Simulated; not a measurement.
**Ge: stress in a strained cell**

Ge is deformed so: xy engineering shear strain of +3 %. What stress and forces result, by LAPW, PAW and all-electron datasets made for the crystal?

Method: DFT r²SCAN, scalar-relativistic.

2 further runs of the same task are left out: 2 that didn't finish.

## (1) The starting structure

It takes space group I4_1/amd (No. 141, tetragonal). The conventional cell has a = 5.149 Å, b = 5.149 Å, c = 2.795 Å, α = 90.00°, β = 90.00°, γ = 90.00°. Ge (site symmetry -4m2) has 6 Ge at 2.67 to 2.79 Å as nearest neighbours.

Coordinates:

```cif
data_structure
_symmetry_space_group_name_H-M 'P 1'
_symmetry_Int_Tables_number 1
_cell_length_a 3.8998
_cell_length_b 3.8998
_cell_length_c 3.8998
_cell_angle_alpha 97.377
_cell_angle_beta 97.377
_cell_angle_gamma 138.005
_cell_volume 37.05
loop_
_atom_site_label
_atom_site_type_symbol
_atom_site_fract_x
_atom_site_fract_y
_atom_site_fract_z
_atom_site_occupancy
Ge1 Ge 0.25000 0.75000 0.50000 1
Ge2 Ge 0.50000 0.50000 0.00000 1
```

Atoms are numbered in the order of the input: Ge1, Ge2.

## (2) The deformed structure

Space group I4_1/amd before, Fddd after.

## (3) LAPW, all electrons

File input.yaml:

```yaml
crystal:
  lattice:
    - [-2.5358723732, 2.5358723732, 1.3974126432]
    - [2.5358723732, -2.5358723732, 1.3974126432]
    - [2.6131070648, 2.6131070648, -1.3974126432]
  atoms:
    - { symbol: Ge, position: [0.25, 0.75, 0.5] }
    - { symbol: Ge, position: [0.5, 0.5, 0.0] }
kpoints:
  mp_grid: { grid: [16, 16, 16] }
scf:
  occupations: { method: fermi_dirac, width: 0.05 }
hamiltonian:
  xc: r2scan
  pseudopotentials: { kind: all_electron, lapw: { basis_error: 0.0005 } }
output:
  forces: true
  stress: true
  eigenvalues: true
```

Launch:

```bash
dft run input.yaml --threads 1 --pin off --max-ram 2048MiB --backend cpu --events-out ev --progress --plain --runs-dir out
```

What it wrote, shortened:

```text
LAPW: plane waves up to 8.507 Å⁻¹, error target 5.0e-4 eV per atom; small_component_spin mean_spin; Ge in spheres of 1.334 Å, 22 of its electrons in bands, Dirac shells []
[...]
Pseudopotentials: kind: all_electron
Pseudopotential: Ge, LAPW, valence charge 22, Koelling and Harmon's equation, gaussian nucleus
Functional definition: r2SCAN
[...]
Crystal: 2 atoms, lattice volume = 37.040 Å³
Basis set: ecut = 275.71517426474503 eV, 393 PW (Γ), FFT grids on a1+a2, a2, a3, exchange–correlation at level 3
Bands: 27, of which v1, the nominal top of the filled ones, is band 22 counted from 1 (21 counted from 0)
Symmetry: 8 space group operations
Space group: Fddd (ITA 70), of the structure as read, at distance tolerance 3.3e-5 Å
k-points: 621 of 4096
[...]
SCF iter   1: F=—  HF=-114251.543263 eV  |F-HF|=—  |Δ(HF+E_count)|=         —  Δρ=1.41e-2  dr2=4.59e-2  dr2_τ=4.72e-3  ethr=1.04e-4  ⟨swp⟩=3.0  Hψ=111435  notcnv=0
[...]
the basis was enlarged: its passes take 422.0 KiB over the memory plan, 1 of 1 planned eigensolver slots
[...]
SCF iter   8: F=-114251.661314 eV  HF=-114251.661314 eV  |F-HF|=1.46e-8  |Δ(HF+E_count)|=   5.18e-8  Δρ=6.35e-6  dr2=7.83e-9  dr2_τ=7.75e-10  ethr=3.74e-10  ⟨swp⟩=3.0  Hψ=50383  notcnv=0
[...]
SCF converged after 8 iterations
Free energy (F): -114251.661314 eV
[...]
E sigma→0 (E₀):  -114251.658715 eV
Entropy (-TS):   -0.005199 eV (-2.599 meV/atom)
Fermi energy:    12.801722 eV
[...]
--- Forces (eV/Å), atoms counted from 1 ---
  atom   1  Ge    -0.00000000     0.00000000    -0.00000000
  atom   2  Ge    -0.00000000    -0.00000000     0.00000000
[...]
--- Stress (GPa, compression-positive) ---
        0.318641      -1.901633       0.000000
       -1.901633       0.318641       0.000000
        0.000000       0.000000       1.036950
  P = ⅓ Tr σ = 0.5581 GPa (5.581 kbar)
--- Band table (eV; the first three rows and the last of 621) ---
[...]
```

Run time: 3.1 min. Hardware: 1 thread, shared host.

Result: pressure 0.56 GPa; no gap.

## (4) Frozen-core PAW

input.yaml, as its differences from that of step 3:

```diff
@@ -14,3 +14,3 @@
   xc: r2scan
-  pseudopotentials: { kind: all_electron, lapw: { basis_error: 0.0005 } }
+  pseudopotentials: { kind: paw }
 output:
@@ -19 +19,2 @@
   eigenvalues: true
+  efg: { contact_densities: true }
```

Launch:

```bash
dft run input.yaml --threads 1 --pin off --max-ram 2048MiB --backend cpu --events-out ev --progress --plain --runs-dir out
```

What it wrote, shortened:

```text
[...]
Pseudopotentials: kind: paw
Pseudopotential: Ge, paw, valence charge 14, recommended cutoff 500 eV (meta_gga)
[... 1 set-up line as earlier in the session ...]
[...]
Crystal: 2 atoms, lattice volume = 37.040 Å³
Basis set: ecut = 500 eV, 925 PW (Γ), exchange–correlation on 120×120×120 points (64 copies of the dense FFT grid, shifted against one another)
Bands: 18, of which v1, the nominal top of the filled ones, is band 14 counted from 1 (13 counted from 0)
[... 2 set-up lines as earlier in the session ...]
k-points: 621 of 4096
[...]
SCF iter   1: F=—  HF=-8605.055300 eV  |F-HF|=—  |Δ(HF+E_count)|=         —  Δρ=7.08e-3  dr2=5.82e-3  dr2_τ=1.81e-3  ethr=1.77e-3  ⟨swp⟩=5.8  Hψ=47301  notcnv=0
[...]
  atom   1  Ge    -0.00000000     0.00000000     0.00000000
  atom   2  Ge    -0.00000000     0.00000000     0.00000000
[...]
--- Stress (GPa, compression-positive) ---
        0.386543      -1.897362      -0.000000
       -1.897362       0.386543       0.000000
        0.000000       0.000000       1.074447
  P = ⅓ Tr σ = 0.6158 GPa (6.158 kbar)
--- PAW observables at the nuclei: V_zz in 10²¹ V/m², potentials from the cell's mean, atoms counted from 1 ---
  atom   1  Ge V_zz =    +2.827665   η = 0.0139   by run symmetry: allowed
            electrostatic potential = -4325.042384 V   contact ρ = 210086.267753 e/Å³
  atom   2  Ge V_zz =    +2.827665   η = 0.0139   by run symmetry: allowed
            electrostatic potential = -4325.042384 V   contact ρ = 210086.267753 e/Å³
--- Band table (eV; the first three rows and the last of 621) ---
  k-point 0: bands = ["-14.3518", "-14.3051", "-14.2738", "-14.2678", "-14.1574", "-14.1552", "-14.1516", "-14.1490", "-14.0823", "-14.0151", "-2.8582", "6.9441", "8.2665", "8.8281", "14.8509", "18.9764", "19.1765", "19.6626"]
[...]
```

It took 60 s on 1 thread, shared host.

This run gives: pressure 0.62 GPa; no gap; Vzz Ge1 2.83 (η = 0.01) (10²¹ V/m²).

## (5) Datasets made for this crystal

input.yaml, as its differences from that of step 4:

```diff
@@ -14,3 +14,3 @@
   xc: r2scan
-  pseudopotentials: { kind: paw }
+  pseudopotentials: { kind: all_electron, datasets: crystal }
 output:
```

Launch:

```bash
dft run input.yaml --threads 1 --pin off --max-ram 2048MiB --backend cpu --events-out ev --progress --plain --runs-dir out
```

What it wrote, shortened:

```text
[...]
band count auto-derived: 20 (N_el = 28.0; filled up to band 14; 18 by the electrons, moments and atoms)
[...]
[... 1 set-up line as earlier in the session ...]
Pseudopotential: Ge, paw, valence charge 14, recommended cutoff 260 eV (normal), Koelling and Harmon's equation, gaussian nucleus
[... 1 set-up line as earlier in the session ...]
[...]
Crystal: 2 atoms, lattice volume = 37.040 Å³
Basis set: ecut = 260 eV, 347 PW (Γ), exchange–correlation on 81×81×90 points (27 copies of the dense FFT grid, shifted against one another)
Bands: 20, of which v1, the nominal top of the filled ones, is band 14 counted from 1 (13 counted from 0)
[... 2 set-up lines as earlier in the session ...]
k-points: 621 of 4096
[...]
  atom   1  Ge     0.00000000     0.00000000     0.00000000
  atom   2  Ge     0.00000000     0.00000000     0.00000000
[...]
--- Stress (GPa, compression-positive) ---
        0.316172      -1.901559       0.000000
       -1.901559       0.316172       0.000000
        0.000000       0.000000       1.030478
  P = ⅓ Tr σ = 0.5543 GPa (5.543 kbar)
--- PAW observables at the nuclei: V_zz in 10²¹ V/m², potentials from the cell's mean, atoms counted from 1 ---
  atom   1  Ge V_zz =    +2.890897   η = 0.0047   by run symmetry: allowed
            electrostatic potential = -4324.929758 V   contact ρ = 210020.262009 e/Å³
  atom   2  Ge V_zz =    +2.890897   η = 0.0047   by run symmetry: allowed
            electrostatic potential = -4324.929758 V   contact ρ = 210020.262009 e/Å³
--- Band table (eV; the first three rows and the last of 621) ---
  k-point 0: bands = ["-12.6802", "-12.6323", "-12.6020", "-12.5971", "-12.4865", "-12.4844", "-12.4807", "-12.4782", "-12.4134", "-12.3448", "-1.1485", "8.6589", "9.9727", "10.5344", "16.5526", "20.6856", "20.8855", "21.3695"]
[...]
```

It took 2.5 min on 1 thread, shared host.

This run gives: pressure 0.55 GPa; no gap; Vzz Ge1 2.89 (η = 0.00) (10²¹ V/m²).

## (6) Side by side

Stress (GPa, compression positive):

```csv
method,xx,yy,zz,yz,xz,xy
LAPW,0.32,0.32,1.04,0.00,0.00,-1.90
PAW,0.39,0.39,1.07,0.00,0.00,-1.90
crystal datasets,0.32,0.32,1.03,0.00,0.00,-1.90
```

| method | pressure (GPa) | Vzz Ge1 (10²¹ V/m²) | SCF cycles, all passes | time |
| --- | --- | --- | --- | --- |
| LAPW | 0.56 | – | 8 | 3.1 min |
| PAW | 0.62 | 2.83 | 7 | 60 s |
| crystal datasets | 0.55 | 2.89 | 9 | 2.5 min |

## (7) Results

```
                                 quantity                                           value
                                 pressure  LAPW 0.56, PAW 0.62, crystal datasets 0.55 GPa
largest shear or deviatoric stress (LAPW)                                        1.90 GPa
```

The largest part of the stress beyond the pressure is 1.90 GPa in size, in the xy component; the atoms are carried along and not relaxed. No run of the undeformed cell stands beside it, so the pressure holds what the given cell had before the change. PAW: stress within 0.07 GPa of LAPW. Crystal datasets: stress within 0.01 GPa of LAPW.
